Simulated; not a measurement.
VClO

Level of theory: DFT, PBE+U (U_eff = 3.2 eV on V 3d), scalar-relativistic, collinear spin; plane waves to 420 eV with PAW datasets, Γ-centred 6×6×2 mesh, 0.05 eV Gaussian smearing. The datasets are the program's generated set soft_2.

```yaml
crystal:
  lattice:
    - [3.37213, 0.00000, 0.00000]
    - [0.00000, 3.80934, 0.00000]
    - [0.00000, 0.00000, 9.18321]
  atoms:
    - { symbol: V, position: [0.00000, 0.50000, 0.10179] }
    - { symbol: V, position: [0.50000, 0.00000, 0.89821] }
    - { symbol: Cl, position: [0.50000, 0.50000, 0.28879] }
    - { symbol: Cl, position: [0.00000, 0.00000, 0.71121] }
    - { symbol: O, position: [0.50000, 0.50000, 0.96283] }
    - { symbol: O, position: [0.00000, 0.00000, 0.03717] }
```

The chain of runs began from a cell as deposited in COD, expanded in volume. The relaxation kept the space group but changed the cell's proportions, one axis by 9 % at equal volume, so the results may not describe the measured structure. The database's entry of this formula in the relaxed cell's space group, Pmmn, has axes of 3.300 × 3.780 × 7.910 Å and 16.45 Å³/atom (1975), the relaxed one 3.372 × 3.809 × 9.183 Å and 19.66.

Magnetic state: ferromagnetic, site spin moments V 1.56 μB.

The cell above was scaled in volume, and shape and atoms were relaxed at each volume within its symmetry. Energies are counted from the cell above.

At this volume the pressure is -0.05 GPa.

```json
{"V (Å³/atom)": "18.58", "ΔE (meV/atom)": "0.3", "P (GPa)": "0.22", "gap on the mesh (eV)": "1.74", "largest moment (μB)": "1.56"}
{"V (Å³/atom)": "18.87", "ΔE (meV/atom)": "0.1", "P (GPa)": "0.15", "gap on the mesh (eV)": "1.74", "largest moment (μB)": "1.56"}
{"V (Å³/atom)": "19.27", "ΔE (meV/atom)": "0.0", "P (GPa)": "0.08", "gap on the mesh (eV)": "1.75", "largest moment (μB)": "1.56"}
{"V (Å³/atom)": "19.66", "ΔE (meV/atom)": "0.0", "P (GPa)": "-0.05", "gap on the mesh (eV)": "1.75", "largest moment (μB)": "1.56"}
{"V (Å³/atom)": "20.05", "ΔE (meV/atom)": "0.1", "P (GPa)": "-0.08", "gap on the mesh (eV)": "1.76", "largest moment (μB)": "1.56"}
{"V (Å³/atom)": "20.45", "ΔE (meV/atom)": "0.3", "P (GPa)": "-0.08", "gap on the mesh (eV)": "1.76", "largest moment (μB)": "1.56"}
{"V (Å³/atom)": "21.04", "ΔE (meV/atom)": "0.5", "P (GPa)": "-0.11", "gap on the mesh (eV)": "1.76", "largest moment (μB)": "1.56"}
{"V (Å³/atom)": "21.63", "ΔE (meV/atom)": "0.7", "P (GPa)": "-0.11", "gap on the mesh (eV)": "1.76", "largest moment (μB)": "1.56"}
```

Question: Can a bulk modulus be trusted from these points?

Answer: No. The energies are smooth (scatter 0.01 meV/atom), but the pressures don't fall steadily as the cell grows, and the fit's B0′ of 20.6 is out of the usual range: the curve is too flat or too lopsided over this range, as for soft or weakly bound crystals, and a third-order form can't fix it.

With a Hubbard U or exact exchange the result depends on the state in which the open shell ends, and a lower one can't be excluded. Site moments are of spin, integrated over atomic spheres. The structure is built of weakly bound layers, and this functional has no dispersion term, so their spacing and all that hangs on it (volume, the soft elastic constants, low modes, dielectric constants) are poorly given.

Run times: 8 of the runs behind this (inputs of 6 atoms) needed 48 to 72 s of wall time each (median 57 s), on 4 threads of Arm Neoverse N1. Launch command: `dft run input.yaml --threads 4 --pin off --max-ram 7168MiB --backend cpu --events-out ev --progress --plain --runs-dir out`. The hosts were shared, so the times are rough. The program was a development build.
